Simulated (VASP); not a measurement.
Runs of VASP 6.6.1 on NiTe2. All rows change the cell; the cell of one of them follows. It takes space group P-3m1 (No. 164, trigonal). Conventional cell: a = 3.841 Å, b = 3.841 Å, c = 5.194 Å, α = 90.00°, β = 90.00°, γ = 120.00°. Ni (site symmetry -3m) is surrounded by 6 Te at 2.58 Å. Te (site symmetry 3m) is surrounded by 3 Ni at 2.58 Å. 

```csv
cell,further INCAR settings,gap on the mesh (eV),pressure (GPa),largest force (eV/Å)
"strain along c alone, the other axes held, atoms relaxed: +1.5 %",ALGO = Fast; EDIFF = 1e-07; NBANDS = 18,none,(a),0.01
"strain along c alone, the other axes held, atoms relaxed: +3.0 %",ALGO = Fast; EDIFF = 1e-06; NBANDS = 18,none,-1.6,0.01
"strain along c alone, the other axes held, atoms relaxed: -3.0 %",ALGO = Fast; EDIFF = 1e-06; NBANDS = 18,none,(b),0.02
"strain along c alone, the other axes held, atoms relaxed: -4.5 %",ALGO = Fast; EDIFF = 1e-06; NBANDS = 18,none,3.2,0.01
```

Alike in all rows: task single point; level PBE+D3(BJ); potentials or basis VASP PAW PBE potentials, release 64 (Ni, Te); no spin polarisation; k mesh 12 × 12 × 8; cutoff (eV) 520; smearing gaussian 0.1 eV.

Fill in the values left out.

(a) -0.9; (b) 1.9.

Caveats: pairwise dispersion overbinds metals, which lowers pressure and volume.

A k mesh can miss the band edges, and the runs leave out spin-orbit coupling on Te.

A gap of «none» marks a metal or a gap under the smearing width.

Cost: 4 timed runs behind this (PBE+D3(BJ) single point; inputs of 3 atoms) needed 93 s to 2 min of wall time each, on one MPI rank of AMD EPYC 9R45 (Zen 5). Launch command: `mpirun -np 1 vasp_std > vasp.out`. The hosts were shared, so the times are rough.
